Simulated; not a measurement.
## Response of ScCl to small distortions

```xyz
4
Lattice="1.7365 1.0026 8.9033 -1.7365 1.0026 8.9033 0.0000 -2.0051 8.9033" Properties=species:S:1:pos:R:3 pbc="T T T"
Sc    0.0000    0.0000    5.7079
Sc    0.0000    0.0000   21.0021
Cl    0.0000    0.0000   10.4543
Cl    0.0000    0.0000   16.2557
```

Atom numbers follow the list: Sc1, Sc2, Cl3, Cl4.

The cell is COD entry 4343683, as deposited and not checked against the literature; nothing was relaxed.

These are results of DFT, PBEsol, PAW with the program's default frozen-core files, scalar-relativistic, not measurements.

Settings: a Γ-centred 10×10×10 k mesh, Fermi–Dirac smearing of 0.02 eV, cutoff 420 eV, no spin polarisation; the PAW files were made with PBE, and the program remakes their frozen cores for this functional.

The unchanged cell is at -1.67 GPa.

In a metal, stresses and small energies carry noise from the k mesh.

x, y and z are the Cartesian axes of the cell as listed; fractional coordinates follow a strain, and an engineering shear is twice the off-diagonal strain component.

(1) With this change (equal xy, yz and zx engineering shear strains of -2 %), what becomes of the energy and stress and forces?

With equal xy, yz and zx engineering shear strains of -1 %: energy change +0.3 meV/atom; stress change (xx, yy, zz, yz, xz, xy) -0.20, 0.19, 0.01, 0.28, 0.09, 0.13 GPa, compression positive; change of the force on Cl3 (-0.009, -0.032, -0.003) eV/Å.

With equal xy, yz and zx engineering shear strains of +1 %: energy change +0.3 meV/atom; stress change (xx, yy, zz, yz, xz, xy) 0.19, -0.19, 0.01, -0.28, -0.10, -0.13 GPa, compression positive; change of the force on Cl3 (0.011, 0.030, -0.002) eV/Å.

(2) With this change (equal xy, yz and zx engineering shear strains of +2 %), what becomes of the energy and stress and forces?

## Answers

(1) Energy change +1.4 meV/atom; stress change (xx, yy, zz, yz, xz, xy) -0.40, 0.36, 0.05, 0.57, 0.16, 0.26 GPa, compression positive; change of the force on Cl3 (-0.016, -0.064, -0.010) eV/Å.

(2) Energy change +1.4 meV/atom; stress change (xx, yy, zz, yz, xz, xy) 0.36, -0.39, 0.05, -0.56, -0.21, -0.26 GPa, compression positive; change of the force on Cl3 (0.024, 0.059, -0.009) eV/Å.

Timing: 5 timed runs behind this (inputs of 4 atoms) took 26 to 67 s of wall time each (median 26 s), on one thread of Intel Xeon 6975P-C (Granite Rapids) or Intel Xeon Platinum 8259CL (Skylake/Cascade Lake). Launch command: `dft run input.yaml --threads 1 --pin off --max-ram 4096MiB --backend cpu --events-out ev --progress --plain --runs-dir out`. The hosts were shared with other jobs. The program was a development build.
